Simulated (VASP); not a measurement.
# TiSe2 (P-3m1) in VASP: settings compared

One crystal, TiSe2, is run at these levels: PBE, LDA; tasks: relaxation of cell and atoms, single point.

The COD entry that gives the cell may itself be a prediction, so a difference from it is no test against experiment.

Everything below comes from runs of VASP 6.6.1. Logs are shortened: lines on timing, memory, paths and dates and some standing lists are left out, and cuts for length are marked.

### Step 1. The structure

The structure is trigonal, space group P-3m1 (No. 164). Conventional cell: a = 3.536 Å, b = 3.536 Å, c = 6.004 Å, α = 90.00°, β = 90.00°, γ = 120.00°. Se (site symmetry 3m) has 3 Ti at 2.55 Å as nearest neighbours. Ti (site symmetry -3m) is surrounded by 6 Se at 2.55 Å.

### Step 2. Relaxation of cell and atoms, PBE

Contents of INCAR:

```
SYSTEM = TiSe2
  ALGO = Fast
  EDIFF = 1E-6
  EDIFFG = -0.01
  ENCUT = 600
  GGA = PE
  IBRION = 2
  ISIF = 3
  ISMEAR = -1
  LASPH = .True.
  LCHARG = .False.
  LREAL = .False.
  LWAVE = .False.
  NELM = 100
  NSW = 40
  PREC = Accurate
  SIGMA = 0.05
```

Contents of KPOINTS:

```
k-points
0
Gamma
  9 9 5
  0 0 0
```

Contents of POSCAR:

```
TiSe2
1.0
    3.5360000000      0.0000000000      0.0000000000
   -1.7680000000      3.0622658278      0.0000000000
    0.0000000000      0.0000000000      6.0040000000
Se Ti
2 1
Direct
    0.6666666667      0.3333333333      0.7448000000
    0.3333333333      0.6666666667      0.2552000000
    0.0000000000      0.0000000000      0.0000000000
```

Potentials or basis: VASP PAW PBE potentials, release 54 (Se, Ti_sv).

Started as:

```
> cat potpaw_PBE.54/Se/POTCAR potpaw_PBE.54/Ti_sv/POTCAR > POTCAR
> mpirun -np 1 vasp_std > vasp.out
```

OUTCAR:

```text
SYSTEM = TiSe2
   EDIFF = 1E-6
   EDIFFG = -0.01
   ENCUT = 600
   GGA = PE
   IBRION = 2
   ISIF = 3
   ISMEAR = -1
   LASPH = .True.
   LREAL = .False.
   NELM = 100
   NSW = 40
   PREC = Accurate

 ion  position               nearest neighbor table
   1  0.667  0.333  0.745-   3 2.55   3 2.55   3 2.55
   2  0.333  0.667  0.255-   3 2.55   3 2.55   3 2.55
   3  0.000  0.000  0.000-   1 2.55   2 2.55   1 2.55   2 2.55   1 2.55   2 2.55

  LATTYP: Found a hexagonal cell.
 ALAT       =     3.5360000000
 C/A-ratio  =     1.6979638009

  Lattice vectors:

 A1 = (   3.5360000000,   0.0000000000,   0.0000000000)
 A2 = (  -1.7680000000,   3.0622658278,   0.0000000000)
 A3 = (   0.0000000000,   0.0000000000,   6.0040000000)

Analysis of symmetry for initial positions (statically):
=====================================================================
 Subroutine PRICEL returns:
 Original cell was already a primitive cell.

 Routine SETGRP: Setting up the symmetry group for a
 hexagonal supercell.

 Subroutine GETGRP returns: Found 12 space group operations
 (whereof 12 operations were pure point group operations)
 out of a pool of 24 trial point group operations.

The static configuration has the point symmetry D_3d.

Analysis of symmetry for dynamics (positions and initial velocities):
=====================================================================
 Subroutine PRICEL returns:
 Original cell was already a primitive cell.

 Routine SETGRP: Setting up the symmetry group for a
 hexagonal supercell.

 Subroutine GETGRP returns: Found 12 space group operations
 (whereof 12 operations were pure point group operations)
 out of a pool of 24 trial point group operations.

The dynamic configuration has the point symmetry D_3d.

 Subroutine INISYM returns: Found 12 space group operations
 (whereof 12 operations are pure point group operations),
 and found     1 'primitive' translations

----------------------------------------------------------------------------------------

                                     Primitive cell

  volume of cell :      65.0123

  direct lattice vectors                    reciprocal lattice vectors
     3.536000000  0.000000000  0.000000000     0.282805430  0.163277791  0.000000000
    -1.768000000  3.062265828  0.000000000     0.000000000  0.326555582  0.000000000
     0.000000000  0.000000000  6.004000000     0.000000000  0.000000000  0.166555630

  length of vectors
     3.536000000  3.536000000  6.004000000     0.326555582  0.326555582  0.166555630

  position of ions in fractional coordinates (direct lattice)
     0.666666667  0.333333333  0.744800000
     0.333333333  0.666666667  0.255200000
     0.000000000  0.000000000  0.000000000

  ion indices of the primitive-cell ions
   primitive index   ion index
                 1           1
                 2           2
                 3           3

----------------------------------------------------------------------------------------

 KPOINTS: k-points

Automatic generation of k-mesh.
 Grid dimensions read from file:
 generate k-points for:    9    9    5

 Generating k-lattice:

  Cartesian coordinates                     Fractional coordinates (reciprocal lattice)
     0.031422826  0.018141977  0.000000000     0.111111111  0.000000000  0.000000000
     0.000000000  0.036283954  0.000000000     0.000000000  0.111111111  0.000000000
     0.000000000  0.000000000  0.033311126     0.000000000  0.000000000  0.200000000

  Length of vectors
     0.036283954  0.036283954  0.033311126

  Shift w.r.t. Gamma in fractional coordinates (k-lattice)
     0.000000000  0.000000000  0.000000000

 Subroutine IBZKPT returns following result:
 ===========================================

 Found     50 irreducible k-points:

 Following reciprocal coordinates:
            Coordinates               Weight
  0.000000  0.000000  0.000000      1.000000
  0.111111 -0.000000  0.000000      6.000000
  0.222222  0.000000  0.000000      6.000000
  0.333333 -0.000000  0.000000      6.000000
  0.444444  0.000000  0.000000      6.000000
  0.111111  0.111111  0.000000      6.000000
[... 16 lines left out ...]
  0.222222  0.111111  0.200000     12.000000
 -0.111111  0.333333  0.200000     12.000000
 [... further k-points ...]
   k-points           NKPTS =     50   k-points in BZ     NKDIM =     50   number of bands    NBANDS=     16
   number of dos      NEDOS =    301   number of ions     NIONS =      3
   total plane-waves  NPLWV =  37632
   dimension x,y,z NGX =    28 NGY =   28 NGZ =   48
   dimension x,y,z NGXF=    56 NGYF=   56 NGZF=   96
   ions per type =               2   1
   NGX,Y,Z   is equivalent  to a cutoff of  13.16, 13.16, 13.29 a.u.
   NGXF,Y,Z  is equivalent  to a cutoff of  26.33, 26.33, 26.58 a.u.
 SYSTEM =  TiSe2
   PREC   = accura    normal or accurate (medium, high low for compatibility)
   ISTART =      0    job   : 0-new  1-cont  2-samecut
   ICHARG =      2    charge: 1-file 2-atom 10-const
   ISPIN  =      1    spin polarized calculation?
   LNONCOLLINEAR =      F non collinear calculations
   LSORBIT =      F    spin-orbit coupling
   LASPH  =      T    aspherical Exc in radial PAW
   ENCUT  =  600.0 eV  44.10 Ry    6.64 a.u.   7.06  7.06 11.99*2*pi/ulx,y,z
   NELM   =    100;   NELMIN=  2; NELMDL= -5     # of ELM steps
   EDIFF  = 0.1E-05   stopping-criterion for ELM
   LREAL  =      F    real-space projection
   EDIFFG = -.1E-01   stopping-criterion for IOM
   NSW    =     40    number of steps for IOM
   IBRION =      2    ionic relax: 0-MD 1-quasi-New 2-CG
   NFREE  =      1    steps in history (QN), initial steepest desc. (CG)
   ISIF   =      3    stress and relaxation
   ISYM   =      2    0-nonsym 1-usesym 2-fastsym
   POTIM  = 0.5000    time-step for ionic-motion
   TEBEG  =    0.0;   TEEND  =   0.0 temperature during run
   PSTRESS=    0.0 pullay stress
   NELECT =      24.0000    total number of electrons
   NUPDOWN=      -1.0000    fix difference up-down
   EMIN   =  10.00;   EMAX   =-10.00  energy-range for DOS
   EFERMI =   0.00;   METHOD = LEGACY
   ISMEAR =    -1;   SIGMA  =   0.05  broadening in eV -4-tet -1-fermi 0-gaus
   EFERMI_NEDOS =   21; number of points for ismear=-14 and -15
   IALGO  =     68    algorithm
   IMIX   =      4    mixing-type and parameters
     AMIX     =   0.40;   BMIX     =  1.00
     AMIX_MAG =   1.60;   BMIX_MAG =  1.00
  volume/ion in A,a.u.               =      21.67       146.24
  Fermi-wavevector in a.u.,A,eV,Ry     =   1.174393  2.219280 18.765127  1.379198
  Thomas-Fermi vector in A             =   2.310790
   LORBIT       =      0    0 simple, 1 ext, 2 COOP (PROOUT), +10 PAW based schemes
   GGA     = PE    functional components
   LHFCALC =     F    Hartree Fock is set to
   AEXX    =    0.0000 exact exchange contribution
   IVDW    =     0    specifies the selected vdW correction
   LEPSILON=     F    determine dielectric tensor
   LRPA    =     F    only Hartree local field effects (RPA)
 conjugate gradient relaxation of ions
 non-spin polarized calculation
 RMM-DIIS sequential band-by-band and
  energy-cutoff  :      600.00
  volume of cell :       65.01
 maximum number of plane-waves:      2193
   NGX = 15   NGY = 15   NGZ = 23

--------------------------------------- Ionic step        1  -------------------------------------------

 number of electron      24.0000001 magnetization

 Free energy of the ion-electron system (eV)
  ---------------------------------------------------
  ext. energy  EPLUGINS =         0.00000000
  ---------------------------------------------------
  free energy    TOTEN  =       -18.18198850 eV

  energy without entropy =      -18.17558367  energy(sigma->0) =      -18.17878608

------------------------ aborting loop because EDIFF is reached ----------------------------------------

  FORCE on cell =-STRESS in cart. coord.  units (eV):
  Direction    XX          YY          ZZ          XY          YZ          ZX
  --------------------------------------------------------------------------------------
  -------------------------------------------------------------------------------------
  Total        0.4585678      0.4585678      0.9457007      0.0000000      0.0000000      0.0000000
  in kB       11.3010369     11.3010369     23.3060382      0.0000000      0.0000000      0.0000000
  external PRESSURE =      15.3027040 kB  Pullay stress =       0.0000000 kB
[... 92 lines left out ...]
  FREE ENERGIE OF THE ION-ELECTRON SYSTEM (eV)
  ---------------------------------------------------
  free  energy   TOTEN  =       -18.1883990682 eV

  energy  without entropy=      -18.1816647345  energy(sigma->0) =      -18.18503190

 E-fermi :   4.0321     XC(G=0):  -9.5854

 val. band max:        3.9658593248   @ k =   0.0000   0.4444   0.4000
 cond. band min:       4.0331464546   @ k =   0.4444   0.0000   0.4000
 fundamental gap:      0.0672871299
 Fermi energy:         4.0321183709

 k-point     1 :       0.0000    0.0000    0.0000
  band No.  band energies     occupation
      1     -53.5201      2.00000
      2     -29.7421      2.00000
      3     -29.7278      2.00000
      4     -29.7278      2.00000
      5      -9.6536      2.00000
      6      -8.5472      2.00000
[... 433 lines left out ...]
      3     -29.7444      2.00000
      4     -29.7294      2.00000
      5      -8.8119      2.00000
      6      -8.2601      2.00000
[... 8 lines left out ...]
     15       5.8296      0.00000
     16       6.6008      0.00000

 [... further k-points ...]

[... ionic steps 4 to 16 ...]

--------------------------------------- Ionic step       17  -------------------------------------------

 number of electron      24.0000000 magnetization

------------------------ aborting loop because EDIFF is reached ----------------------------------------
[... 69 lines left out ...]
--------------------------------------- Ionic step       19  -------------------------------------------

 number of electron      24.0000000 magnetization

 Free energy of the ion-electron system (eV)
  ---------------------------------------------------
  ext. energy  EPLUGINS =         0.00000000
  ---------------------------------------------------
  free energy    TOTEN  =       -18.21181925 eV

  energy without entropy =      -18.20599045  energy(sigma->0) =      -18.20890485

 E-fermi :   3.7022     XC(G=0):  -9.3639

 val. band max:        3.6669231973   @ k =   0.0000   0.4444   0.4000
 cond. band min:       3.7180766991   @ k =   0.4444   0.0000   0.4000
 fundamental gap:      0.0511535017
 Fermi energy:         3.7021825360

 k-point     1 :       0.0000    0.0000    0.0000
  band No.  band energies     occupation
      1     -53.9115      2.00000
      2     -30.1316      2.00000
      3     -30.1179      2.00000
      4     -30.1179      2.00000
      5      -9.9211      2.00000
      6      -8.8542      2.00000
[... 433 lines left out ...]
      3     -30.1333      2.00000
      4     -30.1199      2.00000
      5      -9.1154      2.00000
      6      -8.5781      2.00000
[... 8 lines left out ...]
     15       5.4298      0.00000
     16       6.2393      0.00000

 [... further k-points ...]
[... 5 lines left out ...]
  --------------------------------------------------------------------------------------
  -------------------------------------------------------------------------------------
  Total        0.0068658      0.0068658      0.0219641      0.0000000      0.0000000      0.0000000
  in kB        0.1524866      0.1524866      0.4878159      0.0000000      0.0000000      0.0000000
  external PRESSURE =       0.2642630 kB  Pullay stress =       0.0000000 kB
[... 18 lines left out ...]
  FREE ENERGIE OF THE ION-ELECTRON SYSTEM (eV)
  ---------------------------------------------------
  free  energy   TOTEN  =       -18.2118192526 eV

  energy  without entropy=      -18.2059904542  energy(sigma->0) =      -18.20890485

 reached required accuracy - stopping structural energy minimisation
```

Wall time 9.7 min (1 thread of Intel Xeon 6975P-C (Granite Rapids), shared host); peak memory 0.24 GiB.

Results:

```
Free energy                            : -18.2118 eV
Relaxed volume                         : 24.05 Å³/atom
Relaxed cell                           : a = 3.543 Å, b = 3.543 Å, c = 6.636 Å, α = 90.00°, β = 90.00°, γ = 120.00°
Space group after relaxing (to 0.05 Å) : P-3m1 (No. 164)
Energy gained by relaxing              : 9.9 meV/atom
Ionic steps                            : 19
Pressure after relaxing                : 0.0 GPa
Largest force after relaxing           : 0.006 eV/Å
Band gap on the k mesh                 : none (metal or under the smearing width)
```

Forces in eV/Å, atoms in the order of the input:
```
Se   0.000  0.000  0.006
Se   0.000  0.000 -0.006
Ti   0.000  0.000  0.000
```

The path:
```tsv
step	energy change (eV)	largest force (eV/Å)	pressure (GPa)	volume (Å³)
1	0.0000	0.0896	1.53	65.01
2	-0.0033	0.2861	-1.03	66.98
3	-0.0064	0.1360	-0.03	66.16
4	-0.0088	0.1302	0.01	66.35
5	-0.0144	0.1157	0.14	66.92
6	-0.0208	0.0861	0.43	68.02
7	-0.0168	0.0091	1.64	70.13
8	-0.0219	0.0408	0.64	68.88
9	-0.0243	0.0750	0.41	69.54
10	-0.0265	0.1748	-0.54	71.52
11	-0.0281	0.1291	-0.45	71.94
12	-0.0293	0.0196	-0.33	72.95
13	-0.0294	0.0379	-0.42	72.78
14	-0.0293	0.0614	-0.46	72.57
15	-0.0298	0.0089	-0.13	72.16
16	-0.0298	0.0131	0.10	71.99
17	-0.0298	0.0036	0.09	72.07
18	-0.0298	0.0032	0.06	72.11
19	-0.0298	0.0059	0.03	72.14
```

Final structure:
```
CELL_PARAMETERS angstrom
3.54303 0.00000 0.00000
-1.77152 3.06836 0.00000
0.00000 0.00000 6.63572
ATOMIC_POSITIONS crystal
Se 0.66667 0.33333 0.76668
Se 0.33333 0.66667 0.23332
Ti 0.00000 0.00000 0.00000
```

Levels at points of the mesh, in eV from the Fermi level:
```tsv
k point	band 9	band 10	band 11	band 12	band 13	band 14	band 15	band 16
(0.00, 0.00, 0.00)	-2.14	-0.46	0.50	0.50	0.53	0.53	0.69	3.45
```

Caveat: this functional lacks dispersion, which binds the layers, so the pressure and a relaxed spacing across them are unreliable; the volume moved by +11 % from the deposited cell, more than functionals usually miss.

### Step 3. Relaxation of cell and atoms, PBE

Contents of INCAR:

```
SYSTEM = TiSe2
ALGO = Normal ; EDIFF = 1E-7
EDIFFG = -0.01 ; ENCUT = 580
GGA = PE ; IBRION = 2
ISIF = 3 ; ISMEAR = -1
LASPH = .True. ; LCHARG = .False.
LREAL = .False. ; LWAVE = .False.
NELM = 100 ; NSW = 40
PREC = Accurate ; SIGMA = 0.05
```

KPOINTS is that of step 2.

POSCAR is that of step 2.

Potentials or basis: VASP PAW PBE potentials, release 54 (Se, Ti).

Started as:

```
> cat potpaw_PBE.54/Se/POTCAR potpaw_PBE.54/Ti/POTCAR > POTCAR
> mpirun -np 1 vasp_std > vasp.out
```

Run time: 4.8 min. Hardware: 1 thread of Intel Xeon 6975P-C (Granite Rapids), shared host; peak memory 0.23 GiB.

The run converged. Its results:

```yaml
Free_energy: -18.0744 eV
Relaxed_volume: 23.96 Å³/atom
Relaxed_cell: a = 3.530 Å, b = 3.530 Å, c = 6.658 Å, α = 90.00°, β = 90.00°, γ = 120.00°
Space_group_after_relaxing_to_0.05_Å: P-3m1 (No. 164)
Energy_gained_by_relaxing: 8.3 meV/atom
Ionic_steps: 23
Pressure_after_relaxing: 0.0 GPa
Largest_force_after_relaxing: 0.004 eV/Å
Band_gap_on_the_k_mesh: none (metal or under the smearing width)
```

Forces in eV/Å, atoms in the order of the input:
```
Se   0.000  0.000  0.004
Se   0.000  0.000 -0.004
Ti   0.000  0.000  0.000
```

The path:
| step | energy change (eV) | largest force (eV/Å) | pressure (GPa) | volume (Å³) |
| --- | --- | --- | --- | --- |
| 1 | 0.0000 | 0.0476 | 1.00 | 65.01 |
| 2 | -0.0028 | 0.2176 | -0.74 | 66.29 |
| 3 | -0.0038 | 0.1294 | -0.17 | 65.86 |
| 4 | -0.0064 | 0.1257 | -0.06 | 65.97 |
| 5 | -0.0106 | 0.1138 | 0.33 | 66.28 |
| 6 | -0.0110 | 0.1084 | 0.49 | 66.40 |
| 7 | -0.0132 | 0.1187 | 0.29 | 66.86 |
| 8 | -0.0176 | 0.1494 | -0.28 | 68.26 |
| 9 | -0.0184 | 0.2085 | -1.26 | 71.09 |
| 10 | -0.0194 | 0.1765 | -0.81 | 69.77 |
| 11 | -0.0208 | 0.1432 | -0.67 | 69.94 |
| 12 | -0.0232 | 0.0527 | -0.29 | 70.42 |
| 13 | -0.0226 | 0.1356 | 0.50 | 71.36 |
| 14 | -0.0238 | 0.0295 | 0.05 | 70.82 |
| 15 | -0.0238 | 0.0252 | 0.03 | 70.80 |
| 16 | -0.0240 | 0.0228 | 0.04 | 70.87 |
| 17 | -0.0243 | 0.0160 | 0.06 | 71.07 |
| 18 | -0.0247 | 0.0027 | 0.10 | 71.46 |
| 19 | -0.0247 | 0.0006 | 0.11 | 71.57 |
| 20 | -0.0247 | 0.0247 | -0.06 | 71.82 |
| 21 | -0.0247 | 0.0175 | -0.02 | 71.74 |
| 22 | -0.0248 | 0.0105 | -0.01 | 71.81 |
| 23 | -0.0248 | 0.0043 | -0.01 | 71.87 |

Final structure:
```xyz
3
Lattice="3.5304 0.0000 0.0000 -1.7652 3.0575 0.0000 0.0000 0.0000 6.6582" Properties=species:S:1:pos:R:3 pbc="T T T"
Se    1.7652    1.0192    5.1092
Se    0.0000    2.0383    1.5490
Ti    0.0000    0.0000    6.6582
```

Levels at points of the mesh, in eV from the Fermi level:
```csv
k point,band 5,band 6,band 7,band 8,band 9,band 10,band 11,band 12
"(0.00, 0.00, 0.00)",-2.10,-0.44,0.50,0.50,0.61,0.61,0.67,3.46
```

Caveat: this functional lacks dispersion, which binds the layers, so the pressure and a relaxed spacing across them are unreliable; the volume moved by +11 % from the deposited cell, more than functionals usually miss.

(Continued in part 2 of 2.)
